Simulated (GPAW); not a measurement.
# SiO2 (R32) in GPAW: further runs, part 2 of 3

GPAW 26.7.0. Earlier steps stand in the parts before.

### 3 Single point, RPBE

run.py

```python
from ase.dft.bandgap import bandgap
from ase.io import read, write
from ase.units import GPa
from gpaw import GPAW, PW

atoms = read('POSCAR')

calc = GPAW(mode=PW(800),
            xc='RPBE',
            kpts={'size': (4, 4, 4), 'gamma': True},
            occupations={'name': 'fermi-dirac', 'width': 0.05},
            nbands=43,
            convergence={'density': 1e-05, 'energy': 1e-05},
            maxiter=150,
            txt='gpaw.txt')
atoms.calc = calc
energy = atoms.get_potential_energy()
forces = atoms.get_forces()
stress = atoms.get_stress()
calc.write('gs.gpw')
write('result.traj', atoms)
print(f'Energy: {energy:.6f} eV')
print('Forces (eV/A):')
print(forces.round(4))
print('Stress (GPa):', (stress / GPa).round(3))
print('Fermi level:', round(calc.get_fermi_level(), 4), 'eV')
print(f'Gap: {bandgap(calc)[0]:.4f} eV, direct: {bandgap(calc, direct=True)[0]:.4f} eV')
```

POSCAR

```
SiO2
1.0
    3.9755720963      2.2952976200      2.6165425814
   -3.9755720963      2.2952976200      2.6165425814
    0.0000000000     -4.5905952400      2.6165425814
Si O
3 6
Direct
    0.2843290800      0.5000000000      0.7156709200
    0.5000000000      0.7156709200      0.2843290800
    0.7156709200      0.2843290800      0.5000000000
    0.3335183350      0.6664816650      0.0000000000
    0.6664816650      0.0000000000      0.3335183350
    0.0000000000      0.3335183350      0.6664816650
    0.6905117700      0.5000000000      0.3094882300
    0.5000000000      0.3094882300      0.6905117700
    0.3094882300      0.6905117700      0.5000000000
```

Potentials or basis: the program's PAW data sets (release 1.2.1) made for this functional, pw.

Started as:

```bash
$ OMP_NUM_THREADS=1 python run.py
```

gpaw.txt:

```text
__  _  _
 | _ |_)|_||  |
 |__||  | ||/\| - 26.7.0

Input parameters:
  mode=PW(ecut=800.0),
  convergence={'density': 1e-05, 'energy': 1e-05},
  kpts=MonkhorstPack(size=(4, 4, 4), gamma=True),
  maxiter=150,
  nbands=43,
  occupations=Occupations(name='fermi-dirac', width=0.05),
  xc=XC(name='RPBE')

Diagonalizing LCAO Hamiltonian
Converting LCAO to pw mode

           Si  O
        O       Si
         Si  O
                   O
        O

Atoms  # Å, Bohr magnetons
|   | symbol |         x |         y |        z |    initial magnetic moments |
|---|--------|-----------|-----------|----------|-----------------------------|
| 0 |     Si | -0.857415 | -1.485087 | 3.924814 | ( 0.0000,  0.0000,  0.0000) |
| 1 |     Si | -0.857415 |  1.485087 | 3.924814 | ( 0.0000,  0.0000,  0.0000) |
| 2 |     Si |  1.714831 |  0.000000 | 3.924814 | ( 0.0000,  0.0000,  0.0000) |
| 3 |      O | -1.323720 |  2.295298 | 2.616543 | ( 0.0000,  0.0000,  0.0000) |
| 4 |      O |  2.649646 | -0.001274 | 2.616543 | ( 0.0000,  0.0000,  0.0000) |
| 5 |      O | -1.325926 | -2.294024 | 2.616543 | ( 0.0000,  0.0000,  0.0000) |
| 6 |      O |  0.757393 |  1.311844 | 3.924814 | ( 0.0000,  0.0000,  0.0000) |
| 7 |      O |  0.757393 | -1.311844 | 3.924814 | ( 0.0000,  0.0000,  0.0000) |
| 8 |      O | -1.514787 |  0.000000 | 3.924814 | ( 0.0000,  0.0000,  0.0000) |

Unit cell  # Å
| periodic |         x |         y |        z |  lengths |    angles |
|----------|-----------|-----------|----------|----------|-----------|
|      yes |  3.975572 |  2.295298 | 2.616543 | 5.283925 | 97.595668 |
|      yes | -3.975572 |  2.295298 | 2.616543 | 5.283925 | 97.595668 |
|      yes |  0.000000 | -4.590595 | 2.616543 | 5.283925 | 97.595668 |

Number of symmetries: 6
Symmetry operations  # r_c * U_cc + t_c -> r_c
|   | kind |            matrix            |
|---|------|------------------------------|
| 0 |  E   |  1, 0, 0,  0, 1, 0,  0, 0, 1 |
| 1 |  C3  |  0, 1, 0,  0, 0, 1,  1, 0, 0 |
| 2 |  C3  |  0, 0, 1,  1, 0, 0,  0, 1, 0 |
| 3 |  C2  |  0, 0,-1,  0,-1, 0, -1, 0, 0 |
| 4 |  C2  |  0,-1, 0, -1, 0, 0,  0, 0,-1 |
| 5 |  C2  | -1, 0, 0,  0, 0,-1,  0,-1, 0 |

BZ-sampling:
  Number of BZ points: 64
  Number of IBZ points: 13

  Monkhorst-Pack size: [4, 4, 4]
  Monkhorst-Pack shift: [0.125, 0.125, 0.125]

K-points  # in reciprocal-cell coordinates
|     |                                coordinates |     weight |
|-----|--------------------------------------------|------------|
|   0 | (  0.00000000,   0.00000000,   0.00000000) | 0.01562500 |
|   1 | (  0.25000000,   0.00000000,  -0.25000000) | 0.09375000 |
|   2 | (  0.25000000,   0.00000000,   0.00000000) | 0.09375000 |
|   3 | (  0.25000000,   0.25000000,  -0.25000000) | 0.09375000 |
[... 87 lines left out ...]

density mixing:
  MSR1-Mixer
  Pratt-step length: 0.05
  Maximum mixing coefficient: 0.75
  Old densities: 10
  SVD Regularization: 0.005
  Good broyden scale: 1.0
  Trust region scale: 1.0
  Backstep threshold: 4.0
  History deletion threshold: 6.0
  Fourier metric: weight=20.0, sigma=0.015

occupation numbers:
  Fermi-Dirac:
    width: 0.0500  # eV

poisson solver:
  ecut: 6400.0  # eV

xc functional:
  name: RPBE with 2 nearest neighbor stencil

convergence criteria:
- Maximum integral of absolute [dens]ity change: 1e-05 electrons / valence electron
- Maximum [total energy] change in last 3 cyles: 1e-05 eV / valence electron
- Maximum integral of absolute [eigenst]ate change: 4e-08 eV^2 / valence electron
maximum number of iterations: 150

SCF iterations
|iter     | |      energy | eigst |  dens |
|---------|-|-------------|-------|-------|
|iter:   1| |  -76.426717 | +0.63 |       |
|iter:   2| |  -74.600878 | -1.37 | -0.69 |
|iter:   3| |  -68.187590 | -0.60 | -0.73 |
|iter:   4| |  -68.328117 | -2.57 | -1.37 |
|iter:   5| |  -68.388098 | -3.01 | -1.66 |
|iter:   6| |  -68.386410 | -3.74 | -2.30 |
|iter:   7| |  -68.386544 | -5.32 | -2.92 |
|iter:   8| |  -68.386582c| -6.25 | -3.31 |
|iter:   9| |  -68.386583c| -7.75c| -4.14 |
|iter:  10| |  -68.386583c| -7.60c| -4.75 |
|iter:  11| |  -68.386583c| -8.42c| -5.42c|

Converged in 11 steps
Energy contributions relative to reference atoms: (reference = -35927.093264)

Energy contributions:
  Kinetic:          95.091332
  Coulomb:         -88.123812
  Zero:              1.277109
  External:          0.000000
  Xc:              -76.631213
  Entropy:          -0.000000
  Spinorbit:         0.000000
  ----------------------------
  Free energy:     -68.386583
  Extrapolated:    -68.386583

dipole moment: (0.000000, -0.000000, -21.941837)  # |e|*Ang

Fermi level: 0.776
Eigenvalues  # (at kpt = [0.000, 0.000, 0.000])
| band index |      eig [eV] | occ [0-2] |
|------------|---------------|-----------|
|          0 |       -19.833 |     2.000 |
|        ... |               |           |
|         16 |        -2.174 |     2.000 |
|         17 |        -2.174 |     2.000 |
|         18 |        -2.131 |     2.000 |
|         19 |        -1.252 |     2.000 |
|         20 |        -1.252 |     2.000 |
|         21 |        -0.786 |     2.000 |
[... 8 lines left out ...]
|         30 |         9.942 |     0.000 |
|         31 |        10.633 |     0.000 |
|        ... |               |           |
|         42 |        15.462 |     0.000 |

Gap: 5.851 eV
Transition (v -> c):
  (s=0, k=0, n=23, [0.00, 0.00, 0.00]) -> (s=0, k=0, n=24, [0.00, 0.00, 0.00])
No difference between direct/indirect transitions

Forces  # eV/Ang
|        x |        y |        z |
|----------|----------|----------|
|  0.10679 |  0.18496 |  0.00000 |  # Si   0
|  0.10679 | -0.18496 |  0.00000 |  # Si   1
| -0.21358 |  0.00000 |  0.00000 |  # Si   2
| -0.70666 | -0.00000 |  0.00000 |  # O    3
|  0.35333 |  0.61199 | -0.00000 |  # O    4
|  0.35333 | -0.61199 | -0.00000 |  # O    5
|  0.45604 |  0.78988 |  0.00000 |  # O    6
|  0.45604 | -0.78988 | -0.00000 |  # O    7
| -0.91208 | -0.00000 |  0.00000 |  # O    8

Stress tensor  # eV/Ang^3
|         x |         y |         z |
|-----------|-----------|-----------|
| -0.056172 | -0.000000 | -0.000000 |
| -0.000000 | -0.056172 | -0.000000 |
| -0.000000 | -0.000000 | -0.059966 |

# Writing to gs.gpw (mode='')
```

stdout:

```text
Energy: -68.386583 eV
Forces (eV/A):
[[ 0.1068  0.185   0.    ]
 [ 0.1068 -0.185   0.    ]
 [-0.2136  0.      0.    ]
 [-0.7067 -0.      0.    ]
 [ 0.3533  0.612  -0.    ]
 [ 0.3533 -0.612  -0.    ]
 [ 0.456   0.7899  0.    ]
 [ 0.456  -0.7899 -0.    ]
 [-0.9121 -0.      0.    ]]
Stress (GPa): [-9.    -9.    -9.608 -0.    -0.    -0.   ]
Fermi level: 0.7759 eV
Gap: 5.8513 eV, direct: 5.8513 eV
```

Wall time 74 s (1 thread of Arm Neoverse V2, shared host); peak memory 0.31 GiB.

Results:

* Free energy: -68.3866 eV
* Pressure: 9.2 GPa
* Largest force: 0.912 eV/Å
* Band gap on the k mesh: 5.85 eV, direct

Forces in eV/Å, atoms in the order of the input:
```
Si   0.107  0.185  0.000
Si   0.107 -0.185  0.000
Si  -0.214  0.000  0.000
O   -0.707  0.000  0.000
O    0.353  0.612  0.000
O    0.353 -0.612  0.000
O    0.456  0.790  0.000
O    0.456 -0.790  0.000
O   -0.912  0.000  0.000
```

Stress tensor (GPa, compression positive):
```
9.00 0.00 0.00
0.00 9.00 0.00
0.00 0.00 9.61
```

Expect the measured gap to be larger: semilocal functionals such as RPBE lack the derivative discontinuity.

### 4 Single point, vdW-DF2

Edit run.py of step 3 so:

```diff
@@ -2,3 +2,2 @@
 from ase.io import read, write
-from ase.units import GPa
 from gpaw import GPAW, PW
@@ -8,3 +7,3 @@
 calc = GPAW(mode=PW(800),
-            xc='RPBE',
+            xc={'name': 'vdW-DF2', 'backend': 'libvdwxc'},
             kpts={'size': (4, 4, 4), 'gamma': True},
@@ -18,3 +17,2 @@
 forces = atoms.get_forces()
-stress = atoms.get_stress()
 calc.write('gs.gpw')
@@ -24,3 +22,2 @@
 print(forces.round(4))
-print('Stress (GPa):', (stress / GPa).round(3))
 print('Fermi level:', round(calc.get_fermi_level(), 4), 'eV')
```

POSCAR is that of step 3.

Potentials or basis: GPAW PAW data sets (gpaw-data 1.2.1), pw.

Started as:

```bash
$ OMP_NUM_THREADS=1 python run.py
```

gpaw.txt:

```text
__  _  _
 | _ |_)|_||  |
 |__||  | ||/\| - 26.7.0

Input parameters:
  mode=PW(ecut=800.0),
  convergence={'density': 1e-05, 'energy': 1e-05},
  kpts=MonkhorstPack(size=(4, 4, 4), gamma=True),
  maxiter=150,
  nbands=43,
  occupations=Occupations(name='fermi-dirac', width=0.05),
  xc=XC(name='vdW-DF2', backend='libvdwxc')

Diagonalizing LCAO Hamiltonian
Converting LCAO to pw mode

           Si  O
        O       Si
         Si  O
                   O
        O

Atoms  # Å, Bohr magnetons
|   | symbol |         x |         y |        z |    initial magnetic moments |
|---|--------|-----------|-----------|----------|-----------------------------|
| 0 |     Si | -0.857415 | -1.485087 | 3.924814 | ( 0.0000,  0.0000,  0.0000) |
| 1 |     Si | -0.857415 |  1.485087 | 3.924814 | ( 0.0000,  0.0000,  0.0000) |
| 2 |     Si |  1.714831 |  0.000000 | 3.924814 | ( 0.0000,  0.0000,  0.0000) |
| 3 |      O | -1.323720 |  2.295298 | 2.616543 | ( 0.0000,  0.0000,  0.0000) |
| 4 |      O |  2.649646 | -0.001274 | 2.616543 | ( 0.0000,  0.0000,  0.0000) |
| 5 |      O | -1.325926 | -2.294024 | 2.616543 | ( 0.0000,  0.0000,  0.0000) |
| 6 |      O |  0.757393 |  1.311844 | 3.924814 | ( 0.0000,  0.0000,  0.0000) |
| 7 |      O |  0.757393 | -1.311844 | 3.924814 | ( 0.0000,  0.0000,  0.0000) |
| 8 |      O | -1.514787 |  0.000000 | 3.924814 | ( 0.0000,  0.0000,  0.0000) |

Unit cell  # Å
| periodic |         x |         y |        z |  lengths |    angles |
|----------|-----------|-----------|----------|----------|-----------|
|      yes |  3.975572 |  2.295298 | 2.616543 | 5.283925 | 97.595668 |
|      yes | -3.975572 |  2.295298 | 2.616543 | 5.283925 | 97.595668 |
|      yes |  0.000000 | -4.590595 | 2.616543 | 5.283925 | 97.595668 |

Number of symmetries: 6
Symmetry operations  # r_c * U_cc + t_c -> r_c
|   | kind |            matrix            |
|---|------|------------------------------|
| 0 |  E   |  1, 0, 0,  0, 1, 0,  0, 0, 1 |
| 1 |  C3  |  0, 1, 0,  0, 0, 1,  1, 0, 0 |
| 2 |  C3  |  0, 0, 1,  1, 0, 0,  0, 1, 0 |
| 3 |  C2  |  0, 0,-1,  0,-1, 0, -1, 0, 0 |
| 4 |  C2  |  0,-1, 0, -1, 0, 0,  0, 0,-1 |
| 5 |  C2  | -1, 0, 0,  0, 0,-1,  0,-1, 0 |

BZ-sampling:
  Number of BZ points: 64
  Number of IBZ points: 13

  Monkhorst-Pack size: [4, 4, 4]
  Monkhorst-Pack shift: [0.125, 0.125, 0.125]

K-points  # in reciprocal-cell coordinates
|     |                                coordinates |     weight |
|-----|--------------------------------------------|------------|
|   0 | (  0.00000000,   0.00000000,   0.00000000) | 0.01562500 |
|   1 | (  0.25000000,   0.00000000,  -0.25000000) | 0.09375000 |
|   2 | (  0.25000000,   0.00000000,   0.00000000) | 0.09375000 |
|   3 | (  0.25000000,   0.25000000,  -0.25000000) | 0.09375000 |
|   4 | (  0.25000000,   0.25000000,   0.00000000) | 0.09375000 |
|   5 | (  0.25000000,   0.25000000,   0.25000000) | 0.03125000 |
[... 85 lines left out ...]

density mixing:
  MSR1-Mixer
  Pratt-step length: 0.05
  Maximum mixing coefficient: 0.75
  Old densities: 10
  SVD Regularization: 0.005
  Good broyden scale: 1.0
  Trust region scale: 1.0
  Backstep threshold: 4.0
  History deletion threshold: 6.0
  Fourier metric: weight=20.0, sigma=0.015

occupation numbers:
  Fermi-Dirac:
    width: 0.0500  # eV

poisson solver:
  ecut: 6400.0  # eV

xc functional:
  name: vdW-DF2 with libvdwxc
  Mode: serial
  Semilocal: GGA_X_RPW86+LDA_C_PW with 2 nearest neighbor stencil
  Local blocksize: 70 x 70 x 70
  PAW datasets: PBE

convergence criteria:
- Maximum integral of absolute [dens]ity change: 1e-05 electrons / valence electron
- Maximum [total energy] change in last 3 cyles: 1e-05 eV / valence electron
- Maximum integral of absolute [eigenst]ate change: 4e-08 eV^2 / valence electron
maximum number of iterations: 150

SCF iterations
|iter     | |      energy | eigst |  dens |
|---------|-|-------------|-------|-------|
|iter:   1| | -236.309840 | +0.59 |       |
|iter:   2| | -233.458106 | -1.36 | -0.64 |
|iter:   3| | -224.488230 | -0.41 | -0.69 |
|iter:   4| | -224.646065 | -2.47 | -1.37 |
|iter:   5| | -224.727458 | -2.86 | -1.64 |
|iter:   6| | -224.725577 | -3.59 | -2.28 |
|iter:   7| | -224.725977 | -5.08 | -2.80 |
|iter:   8| | -224.726108 | -5.99 | -3.23 |
|iter:   9| | -224.726116c| -7.12 | -3.85 |
|iter:  10| | -224.726117c| -8.17c| -4.52 |
|iter:  11| | -224.726117c| -8.16c| -5.29c|

Converged in 11 steps
Energy contributions relative to reference atoms: (reference = -35904.146557)

Energy contributions:
  Kinetic:         124.895780
  Coulomb:        -114.746550
  Zero:              1.222295
  External:          0.000000
  Xc:             -236.097642
  Entropy:          -0.000000
  Spinorbit:         0.000000
  ----------------------------
  Free energy:    -224.726117
  Extrapolated:   -224.726117

dipole moment: (0.000000, -0.000000, -21.868355)  # |e|*Ang

Fermi level: 0.287
Eigenvalues  # (at kpt = [0.000, 0.000, 0.000])
| band index |      eig [eV] | occ [0-2] |
|------------|---------------|-----------|
|          0 |       -19.979 |     2.000 |
|        ... |               |           |
|         16 |        -2.539 |     2.000 |
|         17 |        -2.539 |     2.000 |
|         18 |        -2.448 |     2.000 |
|         19 |        -1.629 |     2.000 |
|         20 |        -1.629 |     2.000 |
|         21 |        -1.150 |     2.000 |
[... 8 lines left out ...]
|         30 |         9.457 |     0.000 |
|         31 |         9.959 |     0.000 |
|        ... |               |           |
|         42 |        14.801 |     0.000 |

Gap: 5.256 eV
Transition (v -> c):
  (s=0, k=0, n=23, [0.00, 0.00, 0.00]) -> (s=0, k=0, n=24, [0.00, 0.00, 0.00])
No difference between direct/indirect transitions

Forces  # eV/Ang
|        x |        y |        z |
|----------|----------|----------|
| -0.05670 | -0.09821 |  0.00000 |  # Si   0
| -0.05670 |  0.09821 |  0.00000 |  # Si   1
|  0.11340 |  0.00000 |  0.00000 |  # Si   2
| -0.60664 | -0.00000 |  0.00000 |  # O    3
|  0.30332 |  0.52536 | -0.00000 |  # O    4
|  0.30332 | -0.52536 | -0.00000 |  # O    5
|  0.37693 |  0.65286 |  0.00000 |  # O    6
|  0.37693 | -0.65286 |  0.00000 |  # O    7
| -0.75386 | -0.00000 |  0.00000 |  # O    8

# Writing to gs.gpw (mode='')
```

Run time: 76 s. Hardware: 1 thread of Arm Neoverse V2, shared host; peak memory 0.37 GiB.

What came out:

```yaml
Free_energy: -224.7261 eV
Largest_force: 0.754 eV/Å
Band_gap_on_the_k_mesh: 5.26 eV, direct
```

Forces in eV/Å, atoms in the order of the input:
```
Si  -0.057 -0.098  0.000
Si  -0.057  0.098  0.000
Si   0.113  0.000  0.000
O   -0.607  0.000  0.000
O    0.303  0.525  0.000
O    0.303 -0.525  0.000
O    0.377  0.653  0.000
O    0.377 -0.653  0.000
O   -0.754  0.000  0.000
```

Levels at points of the mesh, in eV from the valence-band top:
| k point | band 21 | band 22 | band 23 | band 24 | band 25 | band 26 | band 27 | band 28 |
| --- | --- | --- | --- | --- | --- | --- | --- | --- |
| (0.00, 0.00, 0.00) | -0.82 | -0.34 | -0.34 | 0.00 | 5.26 | 8.74 | 9.51 | 9.73 |
| (0.50, 0.00, 0.00) | -0.85 | -0.78 | -0.27 | -0.05 | 7.03 | 7.12 | 8.93 | 9.69 |
| (0.50, 0.50, 0.00) | -0.96 | -0.79 | -0.45 | -0.15 | 7.41 | 8.41 | 8.45 | 9.05 |
| (0.50, 0.50, 0.50) | -0.98 | -0.98 | -0.75 | -0.75 | 7.92 | 8.61 | 9.60 | 9.60 |

Caveat: the PAW data sets were made with another functional, which shifts forces and pressure a little.

(Continued in part 3 of 3.)
